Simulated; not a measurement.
# What a change of settings does to a run on NbRu

The cell is COD entry 1523398, as deposited and not checked against the literature; nothing was relaxed.

First run: DFT, PBE, PAW with the program's default frozen-core files, fully relativistic files with spin-orbit coupling.

Command: `dft run input.yaml --threads 1 --pin off --max-ram 2048MiB --backend cpu --events-out ev --progress --plain --runs-dir out` The run took 25 s on 1 thread of Arm Neoverse V2, with other jobs on the host, peak memory 0.58 GiB.

```yaml
crystal:
  lattice:
    - [3.184, 0.0, 0.0]
    - [0.0, 3.184, 0.0]
    - [0.0, 0.0, 3.184]
  atoms:
    - { symbol: Nb, position: [0.0, 0.0, 0.0] }
    - { symbol: Ru, position: [0.5, 0.5, 0.5] }
kpoints:
  mp_grid: { grid: [11, 11, 11] }
  band_path:
    path:
      - [0.0, 0.0, 0.0]
      - [0.0, 0.5, 0.0]
      - [0.5, 0.5, 0.0]
      - [0.0, 0.0, 0.0]
      - [0.5, 0.5, 0.5]
      - [0.0, 0.5, 0.0]
      - [0.5, 0.5, 0.5]
      - [0.5, 0.5, 0.0]
    npoints: 5
scf:
  occupations: { method: fermi_dirac, width: 0.03 }
hamiltonian:
  xc: pbe
  pseudopotentials: { kind: paw_fr }
output:
  forces: true
  stress: true
  eigenvalues: true
  efg: { contact_densities: true }
magnetization:
  noncollinear: true
  spin_orbit: true
```

Result: converged; pressure -2.28 GPa; 10 SCF iterations.

Spin polarisation is left out, and whether a magnetic state lies lower isn't shown here.

The input is then changed:

```diff
@@ -25,4 +25,5 @@
   xc: pbe
   pseudopotentials: { kind: paw_fr }
+  hubbard: { sites: [{ species: Ru, l: d, u_eff: 3.0 }], double_counting: fll }
 output:
   forces: true
```

Question: Predict the outcome of the changed run.

Answer: It converged; pressure -2.20 GPa; 9 SCF iterations.
